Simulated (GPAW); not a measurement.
A run of GPAW 26.7.0 is set up as follows.

The input run.py:

```python
from ase.filters import FrechetCellFilter
from ase.io import read, write
from ase.optimize import BFGS
from ase.units import GPa
from gpaw import GPAW, PW, setup_paths

setup_paths.insert(0, '.')

atoms = read('SnSe2.xyz')

calc = GPAW(mode=PW(600),
            xc='GGA_X_OPTX+GGA_C_LYP',
            kpts={'size': (6, 6, 3), 'gamma': True},
            occupations={'name': 'fermi-dirac', 'width': 0.05},
            nbands=24,
            convergence={'density': 1e-06, 'energy': 1e-06, 'eigenstates': 1e-10},
            eigensolver='davidson',
            maxiter=150,
            txt='gpaw.txt')
atoms.calc = calc
opt = BFGS(FrechetCellFilter(atoms, scalar_pressure=2 * GPa), trajectory='relax.traj', logfile='-')
done = opt.run(fmax=0.05, steps=100)
calc.write('gs.gpw')
write('result.traj', atoms)
print('Converged:', done)
print('Cell:', atoms.cell.cellpar().round(4))
print('Volume:', round(atoms.get_volume(), 4))
print(atoms.get_scaled_positions().round(5))
```

Contents of SnSe2.xyz:

```xyz
3
Lattice="3.8110000000 0.0000000000 0.0000000000 -1.9055000000 3.3004228138 0.0000000000 0.0000000000 0.0000000000 6.1360000000" Properties=species:S:1:pos:R:3 pbc="T T T"
Sn     0.0000000000      0.0000000000      0.0000000000
Se     1.9055000002      1.1001409378      4.6081360000
Se    -0.0000000002      2.2002818760      1.5278640000
```

Potentials or basis: PAW data sets generated in the run's folder for this functional, pw.

Launch:

```console
$ gpaw-setup -f GGA_X_OPTX+GGA_C_LYP Se Sn
$ OMP_NUM_THREADS=1 python run.py
```

**Question.** Predict the space group after relaxing (to 0.05 Å).

**Answer.** P-3m1 (No. 164).

**Question.** Estimate the relaxed volume.

**Answer.** 29.21 Å³/atom.

**Question.** Estimate the band gap on the k mesh.

**Answer.** 0.99 eV, indirect (least direct gap 1.34 eV).

**Question.** Estimate the relaxed cell.

**Answer.** a = 3.840 Å, b = 3.840 Å, c = 6.862 Å, α = 90.00°, β = 90.00°, γ = 120.00°.

Step by step:
| step | energy change (eV) | largest force (eV/Å) | pressure (GPa) | volume (Å³) |
| --- | --- | --- | --- | --- |
| 1 | 0.0000 | 0.3973 | 6.06 | 77.18 |
| 2 | -0.0297 | 0.2380 | 5.12 | 77.90 |
| 3 | -0.0875 | 0.1907 | 2.58 | 80.21 |
| 4 | -0.0943 | 0.2206 | 2.34 | 80.58 |
| 5 | -0.1278 | 0.2779 | 1.49 | 82.43 |
| 6 | -0.1636 | 0.2373 | 1.03 | 84.44 |
| 7 | -0.1990 | 0.0842 | 1.06 | 86.44 |
| 8 | -0.2093 | 0.0414 | 1.44 | 86.93 |
| 9 | -0.2104 | 0.1171 | 1.84 | 86.79 |
| 10 | -0.2106 | 0.1667 | 2.29 | 86.48 |
| 11 | -0.2149 | 0.1542 | 2.58 | 86.43 |
| 12 | -0.2252 | 0.0710 | 2.44 | 86.97 |
| 13 | -0.2346 | 0.0111 | 2.14 | 87.63 |

Caveat: the real-space grid changes only in steps as the cell moves; spin-orbit coupling is left out, which moves the levels of the heavy elements; an odd mesh through Γ misses points on the zone boundary, where band edges often lie; this functional lacks dispersion, which binds the layers, so the pressure and a relaxed spacing across them are unreliable.

Run time: the OLYP cell relaxation behind this (3 atoms in its input) needed 4 min on one thread of Arm Neoverse V2. The host was shared with other jobs.
